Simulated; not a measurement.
# Calculation log, SiC (F-43m) (bands, slopes and optics on a fine k mesh)

Computed with r²SCAN, all-electron LAPW, scalar-relativistic; not a measurement.

The cell comes from a PAW relaxation under the same functional.

Command line:

```sh
dft run input.yaml --threads 1 --pin off --max-ram 3072MiB --backend cpu --events-out ev --progress --plain --runs-dir out
```

Input:

```yaml
crystal:
  lattice:
    - [0.0, 2.17817542725, 2.17817542725]
    - [2.17817542725, 0.0, 2.17817542725]
    - [2.17817542725, 2.17817542725, 0.0]
  atoms:
    - { symbol: Si, position: [0.0, 0.0, 0.0] }
    - { symbol: C, position: [0.75, 0.75, 0.75] }
kpoints:
  mp_grid: { grid: [8, 8, 8] }
scf:
  occupations: { method: fixed }
hamiltonian:
  xc: r2scan
  pseudopotentials: { kind: all_electron, lapw: { basis_error: 0.001 } }
output:
  forces: true
  stress: true
  eigenvalues: true
  eigenstates:
    nscf_kmesh: { grid: [16, 16, 16] }
    de_dk: true
    e_range: [-9, 11.71344832495]
  optics:
    e_range: [0, 25]
    de: 0.2
    sigma: 0.25
    bands: { spectra_wanted_up_to: 25 }
    nscf_kmesh: { grid: [16, 16, 16] }
checkpoint:
  write: ck
  write_wavefunctions: false
```

Output (shortened where marked):

```
Warning: RAYON_NUM_THREADS=1 ignored (pool sized by the plan → 1); use --threads N
LAPW: plane waves up to 9.571 Å⁻¹, error target 1.0e-3 eV per atom; small_component_spin mean_spin; C in spheres of 0.885 Å, 6 of its electrons in bands, Dirac shells []; Si in spheres of 1.001 Å, 12 of its electrons in bands, ...
Engine: dft, x86_64-unknown-linux-gnu
Pseudopotentials: kind: all_electron
Pseudopotential: Si, LAPW, valence charge 12, lapw/all_electron/scalar/gaussian/Si, Koelling and Harmon's equation, gaussian nucleus
Pseudopotential: C, LAPW, valence charge 6, lapw/all_electron/scalar/gaussian/C, Koelling and Harmon's equation, gaussian nucleus
Functional definition: r2SCAN
  parameter k0 = 0.174
  parameter k1 = 0.065
  parameter a1 = 4.9479
  exchange = r2scan_x(k0 = k0, k1 = k1, a1 = a1)
  correlation = r2scan_c
davidson cushion auto → on  (no smearing: the cushion is to keep the highest requested band from converging to the state above it; pin scf.eigensolver.cushion to override)
Crystal: 2 atoms, lattice volume = 20.668 Å³
Basis set: ecut = 349.03833991203567 eV, 331 PW (Γ), exchange–correlation at level 3
Bands: 13, of which v1, the nominal top of the filled ones, is band 9 counted from 1 (8 counted from 0)
Symmetry: 24 space group operations
Space group: F-43m (ITA 216), of the structure as read, at distance tolerance 2.7e-5 Å
k-points: 29 of 512 (time reversal used)
Non-local potential: Si, projectors of the file, none
Non-local potential: C, projectors of the file, none
Initial density: superposition of atomic densities (chi_scale 0.1, normalization cell, long waves kept (reshape's long-wave potential 0.00 eV rms))
Initial wavefunctions: plane waves of lowest kinetic energy (no species holds an atomic orbital)
Functional: x = r2scan, c = r2scan; τ floored in thin density (d = 2e-4 eV/Å³)
iter 1 solved again at ethr=2.51e-2 eV; its pass at ethr=1.00e-1 eV (dr2=4.52e0 eV) is discarded
[... 1 lines left out ...]
preconditioner: auto → none  [insulator: Δε(μ)=3.441 eV  Ē_g=15.725 eV  n_scr=8 (ndim 8)  ℏωp=23.1 eV  f_vac=0.000  ε∞_Penn≈3.2]
iter 2 solved again at ethr=5.95e-4 eV; its pass at ethr=2.51e-2 eV (dr2=1.07e-1 eV) is discarded
SCF iter   2: F=—  HF=-8933.845776 eV  |F-HF|=—  |Δ(HF+E_count)|=    1.43e0  Δρ=3.15e-2  dr2=1.07e-1  dr2_τ=1.54e-1  ethr=5.95e-4  ⟨swp⟩=2.0  Hψ=2039  notcnv=0
SCF iter   3: F=—  HF=-8933.859391 eV  |F-HF|=—  |Δ(HF+E_count)|=         —  Δρ=1.65e-2  dr2=3.53e-2  dr2_τ=1.12e-2  ethr=5.95e-4  ⟨swp⟩=3.0  Hψ=1089  notcnv=0
the basis was enlarged: its passes take 1.2 MiB over the memory plan, 1 of 1 planned eigensolver slots
SCF iter   4: F=—  HF=-8933.881765 eV  |F-HF|=—  |Δ(HF+E_count)|=   2.24e-2  Δρ=2.19e-3  dr2=6.42e-4  dr2_τ=4.41e-4  ethr=1.96e-4  ⟨swp⟩=3.0  Hψ=1131  notcnv=0
SCF iter   5: F=—  HF=-8933.882371 eV  |F-HF|=—  |Δ(HF+E_count)|=   6.06e-4  Δρ=2.62e-4  dr2=8.77e-6  dr2_τ=9.72e-7  ethr=3.56e-6  ⟨swp⟩=3.0  Hψ=1224  notcnv=0
SCF iter   6: F=—  HF=-8933.882391 eV  |F-HF|=—  |Δ(HF+E_count)|=   2.05e-5  Δρ=3.25e-5  dr2=7.88e-8  dr2_τ=6.20e-8  ethr=4.87e-8  ⟨swp⟩=3.2  Hψ=1258  notcnv=0
SCF iter   7: F=—  HF=-8933.882391 eV  |F-HF|=—  |Δ(HF+E_count)|=   2.36e-7  Δρ=2.37e-6  dr2=8.40e-10  dr2_τ=1.80e-10  ethr=4.38e-10  ⟨swp⟩=3.2  Hψ=1261  notcnv=0
SCF iter   8: F=-8933.882391 eV  HF=-8933.882391 eV  |F-HF|=3.27e-11  |Δ(HF+E_count)|=   5.20e-9  Δρ=1.63e-7  dr2=3.04e-12  dr2_τ=4.89e-12  ethr=4.67e-12  ⟨swp⟩=3.0  Hψ=1256  notcnv=0
SCF 1 converged in 8 iterations: F = -8933.882391 eV  dr2 = 3.04e-12
NSCF: frozen V_eff on 145 k-points
NSCF: frozen V_eff on 145 k-points
SCF converged after 8 iterations
Free energy (F): -8933.882391 eV
Harris-Foulkes:  -8933.882391 eV  (|F-HF|=3.27e-11)
Internal energy: -8933.882391 eV  (E = F + TS)
E sigma→0 (E₀):  -8933.882391 eV
Fermi energy:    10.650342 eV
--- Per-component energies (eV) ---
  E_band       = -1214.051081
  E_kinetic    = 8952.322624
  E_xc         = -722.597216
  E_electrostatic = -17163.607800  (all electrons and nuclei)
  E_smearing   = -0.000000  (= −TS)
  E_closure    = 0.000000  (closes the sum)
  Σ components = -8933.882391   (vs F -8933.882391, Δ=0.00e0)
  Basis errors (estimates in eV, not in F): energy 6.5e-4 per atom: plane waves 5.9e-4 (3.5e-4 summed), levels above the bands 0.0e0, relativity 1.4e-8, radial functions 5.6e-5, core shells 1.7e-12; eigenvalues (radial functions ...
--- Forces (eV/Å), atoms counted from 1 ---
  atom   1  Si    -0.00000000     0.00000000     0.00000000
  atom   2  C      0.00000000    -0.00000000     0.00000000
  max |Σ_I F_I| component: 1.85e-17 eV/Å
--- Stress (GPa, compression-positive) ---
        0.060089       0.000000       0.000000
        0.000000       0.060089       0.000000
        0.000000       0.000000       0.060089
  P = ⅓ Tr σ = 0.0601 GPa (0.601 kbar)
--- Fermi surface from the table of eigenstates not read: on its mesh, or on one of the eight of every second point, the electrons fill whole bands (an insulator's do; a metal wants a denser output.eigenstates.nscf_kmesh) ---
```

Self-consistency was reached.

Head of optics.tsv:

```
# E[eV]	eps2_xx	eps2_yy	eps2_zz	eps2_xy	eps2_xz	eps2_yz	eps1_xx	eps1_yy	eps1_zz	eps1_xy	eps1_xz	eps1_yz	loss_summed_bands_xx	loss_summed_bands_yy	loss_summed_bands_zz
# format = dft-optics/6
# eps_inf(xx yy zz) = 6.529423 6.529423 6.529423
# eps_inf_bands = summed_not_served
# eps_inf_summed_bands(xx yy zz) = 6.529423 6.529423 6.529423
# k_sum = mesh_points (the levels between the k-points could not be solved for (on LAPW and under a meta-GGA on two components they never are), or show one that a k-point
# eps_inf_relative_error = 0.0020
# f_sum_n_eff(xx yy zz) = 9.930490 9.930490 9.930490 of n_electrons = 18.000000
# loss_f_sum_n_eff(xx yy zz) = 9.930490 9.930490 9.930490
# perfect_screening_sum(xx yy zz) = 0.846847 0.846847 0.846847
# perfect_screening_sum_on_rows(xx yy zz) = 0.846862 0.846862 0.846862
# n_bands = 29
# n_bands_set_by = photon_energy
# valid_up_to_ev = 45.240661
# least_direct_gap_ev = 5.056606e0 at k(fractional) = 0.000000 -0.500000 -0.500000, k_point = 72, channel = 0, bands = 8 9 (counted from 0)
# evaluated_top_ev = 322.000000
```

**Optical peaks**

Independent-particle optical response of a crystal from Kohn-Sham bands on the fine mesh, no local fields or excitons; Cartesian axes as in the input; highest local maxima between 0.6 eV and the top less 1.5 eV.

```
Fine mesh                             : 16, 16, 16
Window top                            : 25 eV
Line width                            : 0.25 eV
Further gaussian width                : 0.3 eV
Highest loss peak energy x            : 22.69 eV
Highest loss peak height x            : 5.469
Highest eps2 peak energy x            : 7.388 eV
Highest eps2 peak height x            : 19.37
Dielectric electronic (x, y, z)       : 6.529, 6.529, 6.529
Refractive index at 1 eV, x-polarised : 2.574
```

Optical constants:

Normal incidence from vacuum, light polarised along x.

```json
{
 "Fine mesh": "16, 16, 16",
 "Line width": "0.25 eV",
 "Further gaussian width": "0.3 eV"
}
```

```
photon energy (eV)  refractive index  extinction  reflectivity  loss function  absorption (×10⁵ cm⁻¹)
               0.8             2.568           0        0.1931              0                       0
               1.6             2.603           0        0.1979              0                       0
               2.4             2.667           0        0.2066              0                       0
               3.2              2.77           0        0.2205              0                       0
                 4             2.944           0        0.2429              0                   0.001
               4.8             3.286       0.061        0.2847         0.0034                   0.297
               5.6             3.703       0.434        0.3359         0.0166                   2.461
               6.4             4.007       1.045        0.3873         0.0285                   6.779
               7.2             3.966       2.322        0.4722         0.0413                   16.95
                 8             2.501       2.577        0.4706         0.0775                   20.89
               8.8             2.533       2.556        0.4672         0.0772                    22.8
               9.6             1.822       2.674        0.5177         0.0889                   26.02
              10.4             1.372       2.556        0.5487          0.099                   26.94
              11.2             0.896       2.337        0.6043         0.1067                   26.53
                12             0.827       1.827        0.5046         0.1868                   22.22
              12.8             0.751       1.932        0.5583         0.1571                   25.07
              13.6             0.545       1.642        0.5713         0.1996                   22.64
              14.4             0.549       1.485        0.5232         0.2595                   21.67
              15.2              0.48       1.397        0.5362         0.2819                   21.52
                16             0.403       1.284        0.5542         0.3157                   20.82
              16.8              0.37       1.187        0.5499         0.3676                   20.21
              17.6             0.269       1.063        0.6077          0.395                   18.97
              18.4              0.26       0.912        0.5705          0.586                      17
              19.2             0.262       0.817        0.5369         0.7889                    15.9
                20             0.221       0.731        0.5637         0.9494                   14.82
              20.8             0.221       0.589        0.5187          1.664                   12.41
              21.6             0.224       0.478        0.4811           2.76                   10.46
              22.4             0.274       0.339        0.3699          5.147                   7.699
              23.2             0.386       0.252        0.2216          4.298                   5.934
                24              0.44       0.247        0.1757          3.356                   6.009
              24.8              0.47       0.221        0.1491          2.853                   5.564
```

Dielectric function:

* Fine mesh: 16, 16, 16
* Line width: 0.25 eV
* Further gaussian width: 0.3 eV

```
photon energy (eV)  dielectric real xx  dielectric imag xx
               1.2               6.668                   0
               2.4               7.111                   0
               3.6               8.094                   0
               4.8                10.8               0.402
                 6               14.35               5.503
               7.2               10.34               18.42
               8.4               1.179               11.61
               9.6              -3.828               9.746
              10.8              -4.835               5.712
                12              -2.655               3.021
              13.2              -2.876               2.106
              14.4              -1.904                1.63
              15.6              -1.612               1.196
              16.8              -1.272               0.877
                18              -0.893                 0.5
              19.2              -0.599               0.428
              20.4              -0.384               0.269
              21.6              -0.178               0.214
              22.8               0.023                0.18
                24               0.132               0.217
```

Caveats: semilocal gaps are low, and what follows the gap (onsets, screening, light masses) shifts with it; spectra summed at the mesh points alone.

Cost: 42 s on 1 thread of Intel(R) Xeon(R) Platinum 8375C CPU @ 2.90GHz (Ice Lake) (shared host), peak memory 0.37 GiB.
